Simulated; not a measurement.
**Property card for Ga2Pt**

Method: DFT PBEsol, scalar-relativistic, plane waves, PAW.

Settings: cutoff 420 eV, Γ-centred mesh 12×12×12 on the computed 3-atom cell, Gaussian smearing of 0.10 eV; no spin polarisation.

The structure is relaxed at this level of theory with its symmetry kept. Whether it is the stable form of this composition wasn't checked.

```cif
data_structure
_symmetry_space_group_name_H-M 'Fm-3m'
_symmetry_Int_Tables_number 225
_cell_length_a 5.9194
_cell_length_b 5.9194
_cell_length_c 5.9194
_cell_angle_alpha 90.000
_cell_angle_beta 90.000
_cell_angle_gamma 90.000
_cell_volume 207.42
loop_
_atom_site_label
_atom_site_type_symbol
_atom_site_symmetry_multiplicity
_atom_site_Wyckoff_symbol
_atom_site_fract_x
_atom_site_fract_y
_atom_site_fract_z
_atom_site_occupancy
Ga1 Ga 8 c 0.25000 0.75000 0.75000 1
Pt1 Pt 4 a 0.00000 0.00000 0.00000 1
```

```
Space group                                                       : Fm-3m (No. 225)
Volume per atom                                                   : 17.28 Å³
Formation energy from the elements' standard states (uncorrected) : -0.578 eV/atom
Kohn–Sham band gap                                                : none (metal)
Density of states at the Fermi level                              : 1.14 states/eV per cell
Löwdin character within 0.5 eV of the Fermi level                 : Ga 4p 56 %, Pt 5d 21 %, Ga 4s 16 %
Bulk modulus                                                      : 131 GPa
Its pressure derivative                                           : 5.4
Bader charges (e)                                                 : Ga (2 in the cell) 0.66, Pt (1 in the cell) -1.32
```

Spin-orbit coupling is left out, which matters for the bands of heavy elements.

Time and hardware: 11 of the runs behind this took 1.6 to 40 s of wall time each (median 5 s), on 1 to 4 threads of Arm Neoverse V1 (where recorded). For example: PBEsol single point (8 runs), 4.8 to 40 s each on one thread; PBEsol cell relaxation, 21 s on one thread. Launch command of the longest: `dft run input.yaml --threads 1 --pin off --max-ram 2560MiB --backend cpu --events-out ev --progress --plain --runs-dir out`. The times give a sense of scale, and aren't a controlled comparison. Some hosts were shared, so the times are rough. The program was a development build.
